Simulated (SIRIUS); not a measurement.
TaC: band structure with PBE

Crystal: TaC.

```xyz
2
Lattice="0.0000 2.2230 2.2230 2.2230 0.0000 2.2230 2.2230 2.2230 0.0000" Properties=species:S:1:pos:R:3 pbc="T T T"
Ta    0.0000    0.0000    0.0000
C     2.2230    2.2230    2.2230
```

| Item | Value |
| --- | --- |
| Program | SIRIUS 7.12.0 |
| Task | band structure |
| Functional | PBE |
| Potentials or basis | all-electron FP-LAPW (ZORA valence) |
| Cutoff | 262 eV |
| Basis | apw+lo standard |
| k mesh | 10 × 10 × 10 |
| Occupations | fermi-dirac, width 0.05 eV |
| Spin | no spin polarisation |
| Muffin tin radii | C 1.55, Ta 2.58 bohr |
| Basis cutoff (gk_cutoff) | 4.39 1/bohr |
| Cutoff of density and potential (pw_cutoff) | 23 1/bohr |
| lmax of the basis | 13 |
| lmax of density and potential | 8 |
| Valence relativity | zora |
| Core states | C 1s, Ta 1s2s2p3s3p3d4s4p4d |
| Local orbitals (radial functions) | C 10, Ta 17 |
| Reference energy of the basis | 0.51 Ha |
| Smallest sphere radius times basis cutoff | 6.8 |
| Start of the SCF | LDA density |

| Quantity | Value |
| --- | --- |
| Band gap along the path | none (metal or under the smearing width) |
| All electrons inside the program's atomic spheres | Ta 71.35; C 4.63 (radii C 1.55, Ta 2.58 bohr) |

Levels at the corners of the path, in eV from the Fermi level:
| point | band 12 | band 13 | band 14 | band 15 | band 16 | band 17 | band 18 | band 19 |
| --- | --- | --- | --- | --- | --- | --- | --- | --- |
| Γ | -14.81 | -1.29 | -1.29 | -1.29 | -0.45 | -0.45 | -0.45 | 0.72 |
| X | -12.72 | -4.58 | -4.53 | -1.72 | -1.72 | 2.70 | 4.20 | 4.20 |
| W | -11.80 | -5.27 | -4.96 | -4.96 | 1.67 | 1.67 | 4.21 | 5.08 |
| K | -11.92 | -5.88 | -4.86 | -3.81 | -0.57 | 3.24 | 4.08 | 6.39 |
| Γ | -14.81 | -1.29 | -1.29 | -1.29 | -0.45 | -0.45 | -0.45 | 0.72 |
| L | -10.31 | -8.73 | -5.48 | -5.48 | 2.81 | 2.81 | 3.79 | 5.40 |
| U | -11.92 | -5.88 | -4.86 | -3.81 | -0.57 | 3.24 | 4.08 | 6.39 |
| W | -11.80 | -5.27 | -4.96 | -4.96 | 1.67 | 1.67 | 4.21 | 5.08 |
| L | -10.31 | -8.73 | -5.48 | -5.48 | 2.81 | 2.81 | 3.79 | 5.40 |
| K | -11.92 | -5.88 | -4.86 | -3.81 | -0.57 | 3.24 | 4.08 | 6.39 |

It took 5.2 min on 1 thread of Arm Neoverse V2 (shared host), peak memory 0.61 GiB.

Caveat: spin-orbit coupling is left out, which moves the levels of the heavy elements.
